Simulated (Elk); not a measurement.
Si: the change of largest V_zz with volume scale

All results are calculated (Elk 11.2.3 patched). All-electron APW+lo DFT of a crystal at fixed atoms, scaled to volume_scale times the given cell; pressure positive in compression, energy less spherical unpolarised free atoms, largest_vzz the field gradient of largest size among the nuclei.

The cell before it is scaled or strained (space group I4_1/amd, No. 141):
```
Si
1.0
     -2.3714     2.3714     1.3293
      2.3714    -2.3714     1.3293
      2.3714     2.3714    -1.3293
Si
2
Direct
  0.25000 0.75000 0.50000
  0.50000 0.50000 0.00000
```

Settings of every row: method all-electron APW+lo; functional PBE; relativity scalar; k mesh 14x14x14; filling fermi-dirac; smearing width 0.0544 eV; radius times cutoff 8; density cutoff 16 1/bohr; wave l max 10; potential l max 7; inner l max 3; radial mesh scale 2; empty states per atom 8; radial step 4; loop limit 120; point nuclei yes; added local orbitals Si d.

Atom:
```csv
element,start moment (sign of the seed field),sphere radius (Å)
Si,0,1.1324
Si,0,1.1324
```

Limits: no gap: field gradients move with the k mesh; the cell comes from a prototype or a list of computed structures and needn't be the stable phase.

```csv
row,volume scale,V (Å³/atom),largest V_zz (1e21 V/m^2)
1,0.94,14.054,2.058
2,0.96,14.353,2.004
3,0.98,14.652,1.95
4,0.99,14.801,1.924
5,1.01,15.1,1.875
6,1.02,15.25,1.851
7,1.04,15.549,?
8,1.06,15.848,1.756
```

Question: what largest V_zz should row 7 give?

Worked fit of largest V_zz. Take t = volume scale − 0.99. The shown rows have t = -0.05, -0.03, -0.01, 0, 0.02, 0.03, 0.07. Least squares give largest V_zz = 1.9249 − 2.556 × t + 2.11 × t² 1e21 V/m^2; a straight line predicts inner rows, each left out in turn, worse (root mean square 0.0029 against 0.00095 1e21 V/m^2). The rows lie off it by 0.000, 0.001, -0.001, -0.001, 0.000, 0.001, 0.000. The withheld row has t = 0.05, so the fit gives 1.9249 − 2.556 × (0.05) + 2.11 × (0.05)² = 1.802 1e21 V/m^2.

The calculation gave 1.803 1e21 V/m^2. The fit lies 0.001 1e21 V/m^2 (0.33 % of the column's range) below it, one unit of the last digit.

Timing: 8 timed runs behind this (inputs of 2 atoms) needed 1.7 to 2.1 min of wall time each (median 1.9 min), on one thread of Arm Neoverse N1. Launch command: `OMP_NUM_THREADS=1 elk`. The hosts were shared with other jobs, which can slow a run.
